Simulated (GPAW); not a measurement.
# TiPd (Pm-3m) in GPAW: reference runs

How does TiPd come out in PBE? The cell is run as given and disturbed.

Everything below comes from runs of GPAW 26.7.0. Logs are shortened: lines on timing, memory, paths and dates and some standing lists are left out, and cuts for length are marked. The log counts tension as positive stress, the text compression.

## 1. The structure

It takes space group Pm-3m (No. 221, cubic). The conventional cell has a = 3.180 Å, b = 3.180 Å, c = 3.180 Å, α = 90.00°, β = 90.00°, γ = 90.00°. Around Pd (site symmetry m-3m) lie 8 Ti at 2.75 Å. Ti (site symmetry m-3m) is surrounded by 8 Pd at 2.75 Å.

## 2. Single point, PBE

File run.py:

```python
from ase import Atoms
from ase.dft.bandgap import bandgap
from ase.io import write
from ase.units import Bohr, GPa
from gpaw import GPAW, PW
from gpaw.elf import elf_from_dft_calculation

atoms = Atoms(['Pd', 'Ti'],
              cell=[[3.18, 0.0, 0.0],
                    [0.0, 3.18, 0.0],
                    [0.0, 0.0, 3.18]],
              scaled_positions=[[0.0, 0.0, 0.0],
                                [0.5, 0.5, 0.5]],
              pbc=True)

calc = GPAW(mode=PW(600),
            xc='PBE',
            kpts={'size': (8, 8, 8), 'gamma': True},
            occupations={'name': 'fermi-dirac', 'width': 0.05},
            nbands=27,
            convergence={'density': 1e-05, 'energy': 1e-05},
            maxiter=150,
            txt='gpaw.txt')
atoms.calc = calc
energy = atoms.get_potential_energy()
forces = atoms.get_forces()
stress = atoms.get_stress()
calc.write('gs.gpw')
write('result.traj', atoms)
print(f'Energy: {energy:.6f} eV')
print('Forces (eV/A):')
print(forces.round(4))
print('Stress (GPa):', (stress / GPa).round(3))
print('Fermi level:', round(calc.get_fermi_level(), 4), 'eV')
print(f'Gap: {bandgap(calc)[0]:.4f} eV, direct: {bandgap(calc, direct=True)[0]:.4f} eV')

# fields on the real-space grid
write('density.cube', atoms, data=calc.get_pseudo_density() * Bohr**3)
write('potential.cube', atoms, data=calc.get_electrostatic_potential())
write('elf.cube', atoms, data=elf_from_dft_calculation(calc).data)
```

Potentials or basis: GPAW PAW data sets (gpaw-data 1.2.1), pw.

Command:

```sh
> OMP_NUM_THREADS=1 python run.py
```

gpaw.txt:

```text
__  _  _
 | _ |_)|_||  |
 |__||  | ||/\| - 26.7.0

Input parameters:
  mode=PW(ecut=600.0),
  convergence={'density': 1e-05, 'energy': 1e-05},
  kpts=MonkhorstPack(size=(8, 8, 8), gamma=True),
  maxiter=150,
  nbands=27,
  occupations=Occupations(name='fermi-dirac', width=0.05),
  xc=XC(name='PBE')

Diagonalizing LCAO Hamiltonian
Converting LCAO to pw mode
   .-------.
  /|       |
 * |       |
 | |  Ti   |
 | .-------.
 |/       /
 Pd------*

Atoms  # Å, Bohr magnetons
|   | symbol |        x |        y |        z |    initial magnetic moments |
|---|--------|----------|----------|----------|-----------------------------|
| 0 |     Pd | 0.000000 | 0.000000 | 0.000000 | ( 0.0000,  0.0000,  0.0000) |
| 1 |     Ti | 1.590000 | 1.590000 | 1.590000 | ( 0.0000,  0.0000,  0.0000) |

Unit cell  # Å
| periodic |        x |        y |        z |  lengths |    angles |
|----------|----------|----------|----------|----------|-----------|
|      yes | 3.180000 | 0.000000 | 0.000000 | 3.180000 | 90.000000 |
|      yes | 0.000000 | 3.180000 | 0.000000 | 3.180000 | 90.000000 |
|      yes | 0.000000 | 0.000000 | 3.180000 | 3.180000 | 90.000000 |

Number of symmetries: 48
Symmetry operations  # r_c * U_cc + t_c -> r_c
|    | kind |            matrix            |
|----|------|------------------------------|
|  0 |  E   |  1, 0, 0,  0, 1, 0,  0, 0, 1 |
|  1 |  σ   |  1, 0, 0,  0, 1, 0,  0, 0,-1 |
|  2 |  σ   |  1, 0, 0,  0, 0, 1,  0, 1, 0 |
|  3 |  C4  |  1, 0, 0,  0, 0, 1,  0,-1, 0 |
|  4 |  C4  |  1, 0, 0,  0, 0,-1,  0, 1, 0 |
|  5 |  σ   |  1, 0, 0,  0, 0,-1,  0,-1, 0 |
|  6 |  σ   |  1, 0, 0,  0,-1, 0,  0, 0, 1 |
|  7 |  C2  |  1, 0, 0,  0,-1, 0,  0, 0,-1 |
|  8 |  σ   |  0, 1, 0,  1, 0, 0,  0, 0, 1 |
|  9 |  C2  |  0, 1, 0,  1, 0, 0,  0, 0,-1 |
| 10 |  C3  |  0, 1, 0,  0, 0, 1,  1, 0, 0 |
| 11 |  S6  |  0, 1, 0,  0, 0, 1, -1, 0, 0 |
| 12 |  S6  |  0, 1, 0,  0, 0,-1,  1, 0, 0 |
| 13 |  C3  |  0, 1, 0,  0, 0,-1, -1, 0, 0 |
| 14 |  C4  |  0, 1, 0, -1, 0, 0,  0, 0, 1 |
| 15 |  S4  |  0, 1, 0, -1, 0, 0,  0, 0,-1 |
| 16 |  C3  |  0, 0, 1,  1, 0, 0,  0, 1, 0 |
| 17 |  S6  |  0, 0, 1,  1, 0, 0,  0,-1, 0 |
| 18 |  σ   |  0, 0, 1,  0, 1, 0,  1, 0, 0 |
| 19 |  C4  |  0, 0, 1,  0, 1, 0, -1, 0, 0 |
| 20 |  C2  |  0, 0, 1,  0,-1, 0,  1, 0, 0 |
| 21 |  S4  |  0, 0, 1,  0,-1, 0, -1, 0, 0 |
| 22 |  S6  |  0, 0, 1, -1, 0, 0,  0, 1, 0 |
| 23 |  C3  |  0, 0, 1, -1, 0, 0,  0,-1, 0 |
| 24 |  S6  |  0, 0,-1,  1, 0, 0,  0, 1, 0 |
| 25 |  C3  |  0, 0,-1,  1, 0, 0,  0,-1, 0 |
| 26 |  C4  |  0, 0,-1,  0, 1, 0,  1, 0, 0 |
| 27 |  σ   |  0, 0,-1,  0, 1, 0, -1, 0, 0 |
| 28 |  S4  |  0, 0,-1,  0,-1, 0,  1, 0, 0 |
| 29 |  C2  |  0, 0,-1,  0,-1, 0, -1, 0, 0 |
| 30 |  C3  |  0, 0,-1, -1, 0, 0,  0, 1, 0 |
| 31 |  S6  |  0, 0,-1, -1, 0, 0,  0,-1, 0 |
| 32 |  C4  |  0,-1, 0,  1, 0, 0,  0, 0, 1 |
| 33 |  S4  |  0,-1, 0,  1, 0, 0,  0, 0,-1 |
| 34 |  S6  |  0,-1, 0,  0, 0, 1,  1, 0, 0 |
| 35 |  C3  |  0,-1, 0,  0, 0, 1, -1, 0, 0 |
| 36 |  C3  |  0,-1, 0,  0, 0,-1,  1, 0, 0 |
| 37 |  S6  |  0,-1, 0,  0, 0,-1, -1, 0, 0 |
| 38 |  σ   |  0,-1, 0, -1, 0, 0,  0, 0, 1 |
| 39 |  C2  |  0,-1, 0, -1, 0, 0,  0, 0,-1 |
| 40 |  σ   | -1, 0, 0,  0, 1, 0,  0, 0, 1 |
| 41 |  C2  | -1, 0, 0,  0, 1, 0,  0, 0,-1 |
| 42 |  C2  | -1, 0, 0,  0, 0, 1,  0, 1, 0 |
| 43 |  S4  | -1, 0, 0,  0, 0, 1,  0,-1, 0 |
| 44 |  S4  | -1, 0, 0,  0, 0,-1,  0, 1, 0 |
| 45 |  C2  | -1, 0, 0,  0, 0,-1,  0,-1, 0 |
| 46 |  C2  | -1, 0, 0,  0,-1, 0,  0, 0, 1 |
| 47 |  i   | -1, 0, 0,  0,-1, 0,  0, 0,-1 |

BZ-sampling:
  Number of BZ points: 512
  Number of IBZ points: 35

  Monkhorst-Pack size: [8, 8, 8]
  Monkhorst-Pack shift: [0.0625, 0.0625, 0.0625]

K-points  # in reciprocal-cell coordinates
|     |                                coordinates |     weight |
|-----|--------------------------------------------|------------|
|   0 | (  0.00000000,   0.00000000,   0.00000000) | 0.00195312 |
|   1 | (  0.12500000,   0.00000000,   0.00000000) | 0.01171875 |
|   2 | (  0.12500000,   0.12500000,   0.00000000) | 0.02343750 |
|   3 | (  0.12500000,   0.12500000,   0.12500000) | 0.01562500 |
|   4 | (  0.25000000,   0.00000000,   0.00000000) | 0.01171875 |
|   5 | (  0.25000000,   0.12500000,   0.00000000) | 0.04687500 |
|   6 | (  0.25000000,   0.12500000,   0.12500000) | 0.04687500 |
|   7 | (  0.25000000,   0.25000000,   0.00000000) | 0.02343750 |
|   8 | (  0.25000000,   0.25000000,   0.12500000) | 0.04687500 |
|   9 | (  0.25000000,   0.25000000,   0.25000000) | 0.01562500 |
| ... |                                            |            |
|  34 | (  0.50000000,   0.50000000,   0.50000000) | 0.00195312 |

Plane wave coefficients: 1108
Cutoff: 600.0 eV

Spin-components: 1 (collinear spins)
Bands:           27
Projectors:      12
Spin-degeneracy: 2
Datatype:        complex128

Parallelization:
  kpt:    1
  domain: 1
  band:   1

Density:
  Valence electrons: 28.0
  Components: 1
  Grid points: [18 18 18]
  Charge: 0.0  # |e|

Potential:
  Grid points: [18 18 18]

species:
  Pd:
    name:    Palladium
    Z:       46.0
    valence: 16
    core:    30
    charge:  0.0  # [|e|]
    compensation charges:
      type: gauss
      rc: 0.38  # [Å]
      lmax: 2
    cutoffs:
      filter: 2.38  # [Å]
      core: 2.28  # [Å]
    projectors
    | kind |    occ | energy [eV] | rcut [Å] |
    |------|--------|-------------|----------|
    |   5s |  0.000 |      -3.315 |    1.228 |
    |   4p |  6.000 |     -51.209 |    1.360 |
    |   5p |  0.000 |      -0.314 |    1.360 |
    |   4d | 10.000 |      -4.047 |    1.228 |
    |    s |        |      23.896 |    1.228 |
    |    d |        |      23.165 |    1.228 |

    Using partial waves for Pd as LCAO basis

  Ti:
    name:    Titanium
    Z:       22.0
    valence: 12
    core:    10
    charge:  0.0  # [|e|]
    compensation charges:
      type: gauss
      rc: 0.38  # [Å]
      lmax: 2
    cutoffs:
      filter: 2.23  # [Å]
      core: 1.02  # [Å]
    projectors
    | kind |    occ | energy [eV] | rcut [Å] |
    |------|--------|-------------|----------|
    |   3s |  2.000 |     -62.623 |    1.270 |
    |   4s |  2.000 |      -4.466 |    1.270 |
    |   3p |  6.000 |     -38.862 |    1.058 |
    |   4p |  0.000 |      -1.466 |    1.058 |
    |   3d |  2.000 |      -4.258 |    1.058 |
    |    d |        |      22.953 |    1.058 |

    Using partial waves for Ti as LCAO basis

Reference energy: -160451.505000  # eV

eigensolver:
  PPCG
  Converge bands: occupied
  niter=2

density mixing:
  MSR1-Mixer
  Pratt-step length: 0.05
  Maximum mixing coefficient: 0.75
  Old densities: 10
  SVD Regularization: 0.005
  Good broyden scale: 1.0
  Trust region scale: 1.0
  Backstep threshold: 4.0
  History deletion threshold: 6.0
  Fourier metric: weight=20.0, sigma=0.015

occupation numbers:
  Fermi-Dirac:
    width: 0.0500  # eV

poisson solver:
  ecut: 4800.0  # eV

xc functional:
  name: PBE with 2 nearest neighbor stencil

convergence criteria:
- Maximum integral of absolute [dens]ity change: 1e-05 electrons / valence electron
- Maximum [total energy] change in last 3 cyles: 1e-05 eV / valence electron
- Maximum integral of absolute [eigenst]ate change: 4e-08 eV^2 / valence electron
maximum number of iterations: 150

SCF iterations
|iter     | |      energy | eigst |  dens |
|---------|-|-------------|-------|-------|
|iter:   1| |  -16.704774 | +0.11 |       |
|iter:   2| |  -12.944275 | -1.49 | -0.65 |
|iter:   3| |  -12.153335 | -2.03 | -1.04 |
|iter:   4| |  -11.570434 | -1.64 | -1.19 |
|iter:   5| |  -11.502031 | -2.51 | -1.62 |
|iter:   6| |  -11.474298 | -3.52 | -1.88 |
|iter:   7| |  -11.471645 | -3.32 | -2.17 |
|iter:   8| |  -11.467006 | -4.18 | -2.28 |
|iter:   9| |  -11.466606 | -4.99 | -2.75 |
|iter:  10| |  -11.466620 | -6.43 | -3.44 |
|iter:  11| |  -11.466641c| -6.88 | -3.79 |
|iter:  12| |  -11.466641c| -7.83c| -5.04c|

Converged in 12 steps
Energy contributions relative to reference atoms: (reference = -160451.505000)

Energy contributions:
  Kinetic:          -0.997526
  Coulomb:          -5.163675
  Zero:             -0.053472
  External:          0.000000
  Xc:               -5.237311
  Entropy:          -0.029313
  Spinorbit:         0.000000
  ----------------------------
  Free energy:     -11.481298
  Extrapolated:    -11.466641

dipole moment: (-9.519385, -9.519385, -9.519385)  # |e|*Ang

Fermi level: 9.571
Eigenvalues  # (at kpt = [0.000, 0.000, 0.000])
| band index |      eig [eV] | occ [0-2] |
|------------|---------------|-----------|
|          0 |       -47.936 |     2.000 |
|        ... |               |           |
|          5 |       -24.100 |     2.000 |
|          6 |       -24.100 |     2.000 |
|          7 |         2.332 |     2.000 |
|          8 |         4.519 |     2.000 |
|          9 |         4.519 |     2.000 |
|         10 |         6.613 |     2.000 |
[... 8 lines left out ...]
|         19 |        17.612 |     0.000 |
|         20 |        17.612 |     0.000 |
|        ... |               |           |
|         26 |        27.394 |     0.000 |

No gap
No difference between direct/indirect transitions

Forces  # eV/Ang
|        x |        y |        z |
|----------|----------|----------|
|  0.00000 |  0.00000 |  0.00000 |  # Pd   0
| -0.00000 | -0.00000 | -0.00000 |  # Ti   1

Stress tensor  # eV/Ang^3
|         x |         y |        z |
|-----------|-----------|----------|
|  0.003618 | -0.000000 | 0.000000 |
| -0.000000 |  0.003618 | 0.000000 |
|  0.000000 |  0.000000 | 0.003618 |

# Writing to gs.gpw (mode='')
```

Wall time 24 s (1 thread of Arm Neoverse V1, shared host); peak memory 0.16 GiB.

What came out:

* Free energy: -11.4813 eV
* Pressure: -0.6 GPa
* Band gap on the k mesh: none (metal or under the smearing width)

Levels at points of the mesh, in eV from the Fermi level:
```
           k point  band 11  band 12  band 13  band 14  band 15  band 16  band 17  band 18
(0.00, 0.00, 0.00)    -2.96    -2.96    -2.96     0.47     0.47     2.13     2.13     2.13
(0.50, 0.00, 0.00)    -3.26    -3.26    -2.57    -0.81    -0.53     0.39     0.39     1.53
(0.50, 0.50, 0.00)    -3.88    -1.91    -0.69     0.50     0.50     0.90     2.16     2.16
(0.50, 0.50, 0.50)    -1.86    -1.86    -1.63    -1.63    -1.63     2.33     2.33     6.85
```

## 3. Single point, PBE (atoms moved at random, drawn with an rms of 0.05 Å)

Edit run.py of step 2 so:

```diff
@@ -3,5 +3,4 @@
 from ase.io import write
-from ase.units import Bohr, GPa
+from ase.units import GPa
 from gpaw import GPAW, PW
-from gpaw.elf import elf_from_dft_calculation
 
@@ -11,4 +10,4 @@
                     [0.0, 0.0, 3.18]],
-              scaled_positions=[[0.0, 0.0, 0.0],
-                                [0.5, 0.5, 0.5]],
+              scaled_positions=[[-0.01247, 0.003469, 0.002285],
+                                [0.511277, 0.499844, 0.500919]],
               pbc=True)
@@ -35,6 +34 @@
 print(f'Gap: {bandgap(calc)[0]:.4f} eV, direct: {bandgap(calc, direct=True)[0]:.4f} eV')
-
-# fields on the real-space grid
-write('density.cube', atoms, data=calc.get_pseudo_density() * Bohr**3)
-write('potential.cube', atoms, data=calc.get_electrostatic_potential())
-write('elf.cube', atoms, data=elf_from_dft_calculation(calc).data)
```

Potentials or basis: GPAW PAW data sets (gpaw-data 1.2.1), pw.

Command:

```sh
> OMP_NUM_THREADS=1 python run.py
```

gpaw.txt:

```text
__  _  _
 | _ |_)|_||  |
 |__||  | ||/\| - 26.7.0

Input parameters:
  mode=PW(ecut=600.0),
  convergence={'density': 1e-05, 'energy': 1e-05},
  kpts=MonkhorstPack(size=(8, 8, 8), gamma=True),
  maxiter=150,
  nbands=27,
  occupations=Occupations(name='fermi-dirac', width=0.05),
  xc=XC(name='PBE')

Diagonalizing LCAO Hamiltonian
Converting LCAO to pw mode
   .-------.
  /|       |
 * |       |
 | |  Ti   |
 | .-------.
 |/       /
 *-------Pd

Atoms  # Å, Bohr magnetons
|   | symbol |         x |        y |        z |    initial magnetic moments |
|---|--------|-----------|----------|----------|-----------------------------|
| 0 |     Pd | -0.039655 | 0.011031 | 0.007266 | ( 0.0000,  0.0000,  0.0000) |
| 1 |     Ti |  1.625861 | 1.589504 | 1.592922 | ( 0.0000,  0.0000,  0.0000) |

Unit cell  # Å
| periodic |        x |        y |        z |  lengths |    angles |
|----------|----------|----------|----------|----------|-----------|
|      yes | 3.180000 | 0.000000 | 0.000000 | 3.180000 | 90.000000 |
|      yes | 0.000000 | 3.180000 | 0.000000 | 3.180000 | 90.000000 |
|      yes | 0.000000 | 0.000000 | 3.180000 | 3.180000 | 90.000000 |

Number of symmetries: 1
Symmetry operations  # r_c * U_cc + t_c -> r_c
|   | kind |            matrix            |
|---|------|------------------------------|
| 0 |  E   |  1, 0, 0,  0, 1, 0,  0, 0, 1 |

BZ-sampling:
  Number of BZ points: 512
  Number of IBZ points: 260

  Monkhorst-Pack size: [8, 8, 8]
  Monkhorst-Pack shift: [0.0625, 0.0625, 0.0625]

K-points  # in reciprocal-cell coordinates
|     |                                coordinates |     weight |
|-----|--------------------------------------------|------------|
|   0 | (  0.00000000,   0.00000000,   0.00000000) | 0.00195312 |
|   1 | (  0.00000000,   0.00000000,   0.12500000) | 0.00390625 |
|   2 | (  0.00000000,   0.00000000,   0.25000000) | 0.00390625 |
|   3 | (  0.00000000,   0.00000000,   0.37500000) | 0.00390625 |
|   4 | (  0.00000000,   0.00000000,   0.50000000) | 0.00195312 |
|   5 | (  0.00000000,   0.12500000,  -0.37500000) | 0.00390625 |
|   6 | (  0.00000000,   0.12500000,  -0.25000000) | 0.00390625 |
|   7 | (  0.00000000,   0.12500000,  -0.12500000) | 0.00390625 |
|   8 | (  0.00000000,   0.12500000,   0.00000000) | 0.00390625 |
|   9 | (  0.00000000,   0.12500000,   0.12500000) | 0.00390625 |
| ... |                                            |            |
| 259 | (  0.50000000,   0.50000000,   0.50000000) | 0.00195312 |

Plane wave coefficients: 1108
Cutoff: 600.0 eV

Spin-components: 1 (collinear spins)
Bands:           27
Projectors:      12
Spin-degeneracy: 2
Datatype:        complex128

Parallelization:
  kpt:    1
  domain: 1
  band:   1

Density:
  Valence electrons: 28.0
  Components: 1
  Grid points: [18 18 18]
  Charge: 0.0  # |e|

Potential:
  Grid points: [18 18 18]

species:
  Pd:
    name:    Palladium
    Z:       46.0
    valence: 16
    core:    30
    charge:  0.0  # [|e|]
    compensation charges:
      type: gauss
      rc: 0.38  # [Å]
      lmax: 2
    cutoffs:
      filter: 2.38  # [Å]
      core: 2.28  # [Å]
    projectors
    | kind |    occ | energy [eV] | rcut [Å] |
    |------|--------|-------------|----------|
    |   5s |  0.000 |      -3.315 |    1.228 |
    |   4p |  6.000 |     -51.209 |    1.360 |
    |   5p |  0.000 |      -0.314 |    1.360 |
    |   4d | 10.000 |      -4.047 |    1.228 |
    |    s |        |      23.896 |    1.228 |
    |    d |        |      23.165 |    1.228 |

    Using partial waves for Pd as LCAO basis

  Ti:
    name:    Titanium
    Z:       22.0
    valence: 12
    core:    10
    charge:  0.0  # [|e|]
    compensation charges:
      type: gauss
      rc: 0.38  # [Å]
      lmax: 2
    cutoffs:
      filter: 2.23  # [Å]
      core: 1.02  # [Å]
    projectors
    | kind |    occ | energy [eV] | rcut [Å] |
    |------|--------|-------------|----------|
    |   3s |  2.000 |     -62.623 |    1.270 |
    |   4s |  2.000 |      -4.466 |    1.270 |
    |   3p |  6.000 |     -38.862 |    1.058 |
    |   4p |  0.000 |      -1.466 |    1.058 |
    |   3d |  2.000 |      -4.258 |    1.058 |
    |    d |        |      22.953 |    1.058 |

    Using partial waves for Ti as LCAO basis

Reference energy: -160451.505000  # eV

eigensolver:
  PPCG
  Converge bands: occupied
  niter=2

density mixing:
  MSR1-Mixer
  Pratt-step length: 0.05
  Maximum mixing coefficient: 0.75
  Old densities: 10
  SVD Regularization: 0.005
  Good broyden scale: 1.0
  Trust region scale: 1.0
  Backstep threshold: 4.0
  History deletion threshold: 6.0
  Fourier metric: weight=20.0, sigma=0.015

occupation numbers:
  Fermi-Dirac:
    width: 0.0500  # eV

poisson solver:
  ecut: 4800.0  # eV

xc functional:
  name: PBE with 2 nearest neighbor stencil

convergence criteria:
- Maximum integral of absolute [dens]ity change: 1e-05 electrons / valence electron
- Maximum [total energy] change in last 3 cyles: 1e-05 eV / valence electron
- Maximum integral of absolute [eigenst]ate change: 4e-08 eV^2 / valence electron
maximum number of iterations: 150

SCF iterations
|iter     | |      energy | eigst |  dens |
|---------|-|-------------|-------|-------|
|iter:   1| |  -16.701241 | +0.11 |       |
|iter:   2| |  -12.937477 | -1.49 | -0.65 |
|iter:   3| |  -12.139415 | -2.03 | -1.04 |
|iter:   4| |  -11.559913 | -1.64 | -1.19 |
|iter:   5| |  -11.492292 | -2.52 | -1.63 |
|iter:   6| |  -11.464755 | -3.51 | -1.88 |
|iter:   7| |  -11.462083 | -3.33 | -2.17 |
|iter:   8| |  -11.457642 | -4.17 | -2.29 |
|iter:   9| |  -11.457299 | -5.03 | -2.78 |
|iter:  10| |  -11.457313 | -6.44 | -3.48 |
|iter:  11| |  -11.457331c| -7.01 | -3.86 |
|iter:  12| |  -11.457330c| -7.97c| -5.04c|

Converged in 12 steps
Energy contributions relative to reference atoms: (reference = -160451.505000)

Energy contributions:
  Kinetic:          -0.826692
  Coulomb:          -5.292417
  Zero:             -0.054284
  External:          0.000000
  Xc:               -5.269207
  Entropy:          -0.029463
  Spinorbit:         0.000000
  ----------------------------
  Free energy:     -11.472061
  Extrapolated:    -11.457330

dipole moment: (9.163883, -9.406152, -9.439922)  # |e|*Ang

Fermi level: 9.570
Eigenvalues  # (at kpt = [0.000, 0.000, 0.000])
| band index |      eig [eV] | occ [0-2] |
|------------|---------------|-----------|
|          0 |       -47.928 |     2.000 |
|        ... |               |           |
|          5 |       -24.093 |     2.000 |
|          6 |       -24.092 |     2.000 |
|          7 |         2.334 |     2.000 |
|          8 |         4.505 |     2.000 |
|          9 |         4.525 |     2.000 |
|         10 |         6.595 |     2.000 |
[... 8 lines left out ...]
|         19 |        17.617 |     0.000 |
|         20 |        17.666 |     0.000 |
|        ... |               |           |
|         26 |        27.455 |     0.000 |

No gap
No difference between direct/indirect transitions

Forces  # eV/Ang
|        x |        y |        z |
|----------|----------|----------|
|  0.23910 | -0.03701 | -0.01395 |  # Pd   0
| -0.23945 |  0.03703 |  0.01393 |  # Ti   1

Stress tensor  # eV/Ang^3
|        x |         y |         z |
|----------|-----------|-----------|
| 0.002789 |  0.000211 |  0.000079 |
| 0.000211 |  0.001690 | -0.000012 |
| 0.000079 | -0.000012 |  0.001666 |

# Writing to gs.gpw (mode='')
```

Run time: 2.7 min. Hardware: 1 thread of Arm Neoverse V1, shared host; peak memory 0.32 GiB.

Results:

| Item | Value |
| --- | --- |
| Free energy | -11.4721 eV |
| Pressure | -0.3 GPa |
| Largest force | 0.243 eV/Å |
| Band gap on the k mesh | none (metal or under the smearing width) |

Forces on the atoms (eV/Å):
```
Pd   0.239 -0.037 -0.014
Ti  -0.239  0.037  0.014
```

Stress tensor (GPa, compression positive):
```
-0.45 -0.03 -0.01
-0.03 -0.27  0.00
-0.01  0.00 -0.27
```

Levels at points of the mesh, in eV from the Fermi level:
```tsv
k point	band 12	band 13	band 14	band 15	band 16	band 17
(0.00, 0.00, 0.00)	-2.96	-2.96	0.45	0.48	2.12	2.12
(0.00, 0.00, 0.50)	-3.28	-2.59	-0.77	-0.53	0.41	0.42
(0.00, 0.50, 0.00)	-3.28	-2.59	-0.78	-0.53	0.41	0.42
(0.00, 0.50, 0.50)	-1.92	-0.71	0.51	0.51	0.89	2.14
(0.50, 0.00, 0.00)	-3.26	-2.59	-0.79	-0.54	0.40	0.40
(0.50, 0.00, 0.50)	-1.91	-0.70	0.46	0.52	0.96	2.17
(0.50, 0.50, 0.00)	-1.91	-0.70	0.46	0.52	0.96	2.17
(0.50, 0.50, 0.50)	-1.87	-1.63	-1.63	-1.63	2.34	2.34
```
